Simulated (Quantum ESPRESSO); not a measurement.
Crystal: CrN.

```
Cr N
1.0
     0.00000    2.19986    2.19986
     2.19986    0.00000    2.19986
     2.19986    2.19986    0.00000
Cr N
1 1
Direct
  0.75000 0.75000 0.75000
  0.00000 0.00000 0.00000
```

The cell comes from a database or a generator and needn't be the stable form of this composition.

Base run:

| Quantity | Value |
| --- | --- |
| Program | Quantum ESPRESSO 7.5 |
| Functional | LDA |
| Potentials or basis | GBRV 1.5 LDA |
| Cutoff | 612 eV |
| Density cutoff | 4898 eV |
| k mesh | 10 × 10 × 10 |
| Occupations | fermi-dirac, width 0.05 eV |
| Spin | collinear spin, ferromagnetic start |
| Starting moments | [3.0, 0.0] μB |

Its results: band gap on the k mesh none (metal or under the smearing width); pressure -17.3 GPa; net moment 1.67 μB per cell; site moments Cr +1.41; N -0.08 μB.

Task: The run is repeated on the same cell with these changes: functional from LDA to PBEsol; potentials or basis from GBRV 1.5 LDA to GBRV 1.5 PBEsol. What comes out?

Result: Band gap on the k mesh none (metal or under the smearing width); pressure -9.2 GPa; net moment 1.90 μB per cell; site moments Cr +1.59; N -0.10 μB.

Caveats: a cell with one magnetic atom can't hold antiferromagnetic order, which such compounds often take; so large a pressure means that the cell lies far from this level's equilibrium, or that cutoff or potentials fall short (some runs).

Wall times with 2 atoms in the input: LDA band structure, 21 s; PBEsol single point, 32 s. They ran on 2 MPI ranks of Intel Xeon Platinum 8259CL (Skylake/Cascade Lake). Each time covers all that its run computed. The hosts were shared with other jobs.
